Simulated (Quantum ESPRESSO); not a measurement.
## CdO: single point with PBE

The system is CdO.

```
Cd O
1.0
     3.64389    0.00000    0.00000
    -1.82195    3.15571    0.00000
     0.00000    0.00000    5.72849
Cd O
2 2
Direct
  0.33333 0.66667 0.99866
  0.66667 0.33333 0.49866
  0.33333 0.66667 0.38624
  0.66667 0.33333 0.88624
```

Measurements of this composition are mostly on another form, of space group No. 225.

```yaml
Program: Quantum ESPRESSO 7.5
Task: single point
Functional: PBE
Potentials_or_basis: SSSP 1.3 efficiency PBE
Cutoff: 816 eV
Density_cutoff: 6531 eV
k_mesh: 8 × 8 × 5
Occupations: fermi-dirac, width 0.05 eV
Spin: no spin polarisation
```

The pressure is 2.9 GPa, the largest force is 0.009 eV/Å and the band gap on the k mesh is none (metal or under the smearing width).

Forces in eV/Å, atoms in the order of the input:
```
Cd   0.000  0.000 -0.009
Cd   0.000  0.000 -0.009
O    0.000  0.000  0.009
O    0.000  0.000  0.009
```

Levels at points of the mesh, in eV from the Fermi level:
```csv
k point,band 15,band 16,band 17,band 18,band 19,band 20,band 21,band 22
"(0.00, 0.00, 0.00)",-0.72,-0.32,-0.17,-0.07,-0.07,3.92,6.58,11.59
"(0.00, -0.50, 0.00)",-2.36,-1.92,-1.05,-0.83,4.25,5.62,6.99,7.02
```

It took 66 s on 1 thread of Arm Neoverse V1, with other jobs on the host, peak memory 0.35 GiB.
